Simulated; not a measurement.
## BN: the effect of functional

Crystal: BN.

```
N B
1.0
     4.88009    0.00000    0.00000
     0.00000    2.59146    0.00000
     0.00000    0.00000    4.29205
N B
4 4
Direct
  0.32113 0.75000 0.10649
  0.67887 0.25000 0.89351
  0.17887 0.25000 0.60649
  0.82113 0.75000 0.39351
  0.34041 0.25000 0.90710
  0.15959 0.75000 0.40710
  0.84041 0.25000 0.59290
  0.65959 0.75000 0.09290
```

Measurements of this composition are mostly on another form, of space group No. 194.

Alike in all runs:

* Program: an electronic-structure code
* Task: band structure
* Potentials or basis: all-electron LAPW, scalar-relativistic
* Basis error allowed: 0.002 eV/atom
* k mesh: 6 × 10 × 6
* Occupations: fermi-dirac, width 0.05 eV
* Spin: no spin polarisation

```csv
functional,cutoff,gap on the mesh (eV),pressure (GPa),largest force (eV/Å)
PBE,438 eV (chosen from the basis error),5.67,-0.1,0.06
LDA,440 eV (chosen from the basis error),5.52,-11.5,0.12
PBEsol,438 eV (chosen from the basis error),?,?,?
r2SCAN,438 eV (chosen from the basis error),6.18,-4.7,0.08
```

Task: What does the run with functional PBEsol give?

Result: gap on the mesh 5.53 eV; pressure -4.8 GPa; largest force 0.06 eV/Å.

A k mesh can miss the band edges.

Wall time of the runs with 8 atoms in the input: PBE band structure, 91 s; LDA band structure, 92 s; PBEsol band structure, 93 s; r2SCAN band structure, 1.7 min. They ran on 4 threads of Intel Xeon at 2.5 GHz (Skylake/Cascade Lake). The times give a sense of scale, and aren't a controlled comparison. The hosts were shared, and the program was a development build.
